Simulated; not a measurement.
One structure type (Im-3m), one member withheld

The calculation used DFT, PBE, all-electron LAPW, scalar-relativistic.

All cells have space group Im-3m and are held fixed (conventional cell and sites). Prototypes and MP cells are computed structures that needn't be known or stable phases of these compounds. Gaps are the smallest over the k mesh and a high-symmetry path; Bader charges come from PAW runs of the same cells. Semilocal functionals give too small gaps and can close them; gaps under 0.4 eV may also close off the mesh. Rows with a moment start ferromagnetic; other orders may lie lower, and can open a gap.

Spin–orbit coupling is left out, though it moves levels of the heavy atoms by tenths of an eV or more.

Sr: a = 4.85 Å, b = 4.85 Å, c = 4.85 Å; Sr 2a (0.000 0.000 0.000); 10×10×10 mesh, smearing 0.05 eV, COD 9008551, measured, may be off
Rh: a = 3.07 Å, b = 3.07 Å, c = 3.07 Å; Rh 2a (0.000 0.000 0.000); 16×16×16 mesh, smearing 0.05 eV, bcc type, relaxed by us
Ra: a = 5.15 Å, b = 5.15 Å, c = 5.15 Å; Ra 2a (0.000 0.000 0.000); 11×11×11 mesh, smearing 0.03 eV, COD 1509139, reported
Cs: a = 6.04 Å, b = 6.04 Å, c = 6.04 Å; Cs 2a (0.000 0.000 0.000); 9×9×9 mesh, smearing 0.05 eV, COD 9011010, measured
Cu: a = 2.89 Å, b = 2.89 Å, c = 2.89 Å; Cu 2a (0.000 0.000 0.000); 16×16×16 mesh, smearing 0.08 eV, bcc type, relaxed by us
Mn: a = 2.80 Å, b = 2.80 Å, c = 2.80 Å; Mn 2a (0.000 0.000 0.000); 20×20×20 mesh, smearing 0.03 eV, bcc type, relaxed by us

```csv
compound,P (GPa),gap (eV),cell moment (μB)
Sr,-0.6,none,unpolarised run
Rh,0.0,none,unpolarised run
Cs,0.1,none,unpolarised run
Cu,-0.1,none,unpolarised run
Mn,0.0,none,0.9
```

(1) Predict the row of Ra (no spin polarisation).

## Answers

(1) P (GPa): 0.3, gap (eV): none.

Run times: 11 timed runs behind this needed 2.4 to 54 s of wall time each (median 14 s), on one thread of Arm Neoverse V1 or Intel Xeon Platinum 8488C (Sapphire Rapids), where recorded. Launch command of the longest: `dft run input.yaml --threads 1 --pin off --max-ram 3072MiB --backend cpu --events-out ev --progress --plain --runs-dir out`. Some hosts were shared with other jobs. The program was a development build.
